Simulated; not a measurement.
Calculated gradients around a point defect for AlP with an Al vacancy

Defect: an Al vacancy, cell charge -3, 53 atoms; a supercell of AlP (zinc blende type, F-43m) built from a structure deposited in the COD, with the ions relaxed around the defect (PBE).

```cif
data_Al26P27
_symmetry_space_group_name_H-M 'F-43m'
_symmetry_Int_Tables_number 216
_cell_length_a 16.3530
_cell_length_b 16.3530
_cell_length_c 16.3530
_cell_angle_alpha 90.000
_cell_angle_beta 90.000
_cell_angle_gamma 90.000
loop_
_atom_site_label
_atom_site_type_symbol
_atom_site_symmetry_multiplicity
_atom_site_Wyckoff_symbol
_atom_site_fract_x
_atom_site_fract_y
_atom_site_fract_z
Al1 Al 48 h 0.1626 0.9948 0.1626
Al4 Al 16 e 0.3323 0.8323 0.1677
Al8 Al 16 e 0.6661 0.6661 0.3339
Al14 Al 24 f 0.5000 0.6683 0.5000
P27 P 16 e 0.0760 0.9240 0.0760
P28 P 24 g 0.2500 0.9182 0.2500
P32 P 48 h 0.5834 0.7516 0.4166
P40 P 16 e 0.4165 0.5835 0.4165
P53 P 4 c 0.7500 0.2500 0.7500
```

One atom of each set is listed; the run and its k-mesh use a cell of 53 atoms with edges of 11.56, 11.56, 11.56 Å.

The vacancy sits at fractional position (0.0000, 0.0000, 0.0000).

Method: Kohn–Sham DFT, PBE, plane waves and PAW, scalar-relativistic, 420 eV cutoff, Γ-centred 2×2×2 k-points, Fermi–Dirac smearing 0.01 eV, cell charge -3.

V_zz is the principal component of the electric field gradient with the largest magnitude, η = (V_xx − V_yy)/V_zz and C_Q = eQV_zz/h.

Moments used: Q(27Al) = 146.6 mb. A dash for C_Q marks nuclei without such a moment.

Problem. List the sites by distance from the defect with their parameters.

Solution. The run is not spin-polarised.

```
site  atoms alike  distance (Å)  to the next image (Å)  V_zz (10²¹ V/m²)     η  C_Q (MHz)
 P27            4          2.15                   9.88             -2.47  0.00          –
 Al1           12          3.76                   7.80             -1.92  0.23      -6.82
 P32           12          4.50                   8.07              0.43  0.91          –
Al14            6          5.43                   8.63              0.39  0.93       1.38
 P28            6          5.93                   5.93              0.67  0.82          –
 Al8            4          6.68                   6.68              0.30  0.00       1.08
 Al4            4          6.68                   6.68              0.50  0.00       1.77
 P40            4          7.08                   7.08            -0.010  0.00          –
 P53            1          7.08                   7.08              0.00     –          –
```

In the pure host every site is cubic and has no gradient, so all of these come from the defect and its images; values under about 0.05 can also be noise of the relaxation.

The defect repeats with the cell of 53 atoms, so it feels its images. P28, Al8, Al4, P40 and P53 lie about as near to a second image as to the first, so V_zz and η there (zeros too) aren't those beside a lone defect. A uniform background compensates the cell's charge. With a gap of 0.9 eV on this mesh, small gradients can still move by 0.1 × 10²¹ V/m² or more as the k-mesh gets denser. Where η is near 1 the sign of V_zz means little.

Cost: the run behind this (53 atoms in its input) needed 2.7 min of wall time on one thread of Arm Neoverse V1, with a peak memory of 1.6 GiB. The command was `dft run input.yaml --threads 1 --pin off --max-ram 3072MiB --backend cpu --events-out ev --progress --plain --runs-dir out`. The machine was shared, and the program was a development build.
